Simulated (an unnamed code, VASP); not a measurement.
PtSe2 in VASP and in the unnamed code

```
Pt Se
1.0
     3.71731    0.00000    0.00000
    -1.85865    3.21928    0.00000
     0.00000    0.00000    5.82007
Pt Se
1 2
Direct
  0.00000 0.00000 0.00000
  0.66667 0.33333 0.77461
  0.33333 0.66667 0.22539
```

Alike in both runs: functional r2SCAN; k mesh 9 × 9 × 6; occupations gaussian, width 0.02 eV; no spin polarisation.

The unnamed code relaxed the structure, and its values are those at the end. VASP's run is a single point on that final structure, the one shown.

|  | VASP | unnamed code |
| --- | --- | --- |
| version | VASP 6.6.1 | unnamed code |
| potentials or method | VASP PAW PBE potentials, release 64 (Pt, Se) | scalar-relativistic, plane waves, PAW |
| plane-wave cutoff (eV) | 520 | 500 |
| valence electrons in the cell | 22 | 50 |

|  | VASP | unnamed code | unnamed code less VASP |
| --- | --- | --- | --- |
| gap on the k mesh at the Fermi level (eV) | 0.71 | 0.72 | +0.012 |
| least direct gap on the mesh (eV) | 1.05 | 1.06 | +0.011 |
| pressure (GPa) | 0.0 | 0.0 | -0.07 |
| rms of the force components (eV/Å) | 0.001 | 0.004 | +0.0023 |

The two sets of potentials don't hold the same shells in valence.

Caveats: the PAW data sets were made with another functional, which shifts forces and pressure a little (VASP); spin-orbit coupling is left out, which moves the levels of the heavy elements; an odd mesh through Γ misses points on the zone boundary, where band edges often lie. r2SCAN opens gaps a little over a GGA but as a rule still falls short of measured ones.
